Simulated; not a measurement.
Runs of the program on CsSnI3. The structure is cubic, space group Pm-3m (No. 221). The conventional cell has a = 6.206 Å, b = 6.206 Å, c = 6.206 Å, α = 90.00°, β = 90.00°, γ = 90.00°. Around Cs (site symmetry m-3m) lie 12 I at 4.39 Å. I (site symmetry 4/mmm) has 2 Sn at 3.10 Å as nearest neighbours. Around Sn (site symmetry m-3m) lie 6 I at 3.10 Å.

| level | pressure (GPa) |
| --- | --- |
| PBEsol | (a) |
| r2SCAN | 0.0 |
| PBE | 0.5 |
| LDA | -1.6 |

Alike in all rows: task band structure; potentials or basis all-electron LAPW, scalar-relativistic; no spin polarisation; cell as given; k mesh 5 × 5 × 5; cutoff (eV) 174; smearing fermi-dirac 0.05 eV; basis error allowed 0.002 eV/atom.

Fill in the values left out.

(a) -0.7.

Caveats: the cell was measured hot, at 500 K.

Run times: 4 timed runs behind this (inputs of 5 atoms) took 7.8 to 10 s of wall time each, on 4 threads of Intel Xeon 6975P-C (Granite Rapids). The hosts were shared, so the times are rough. The program was a development build.
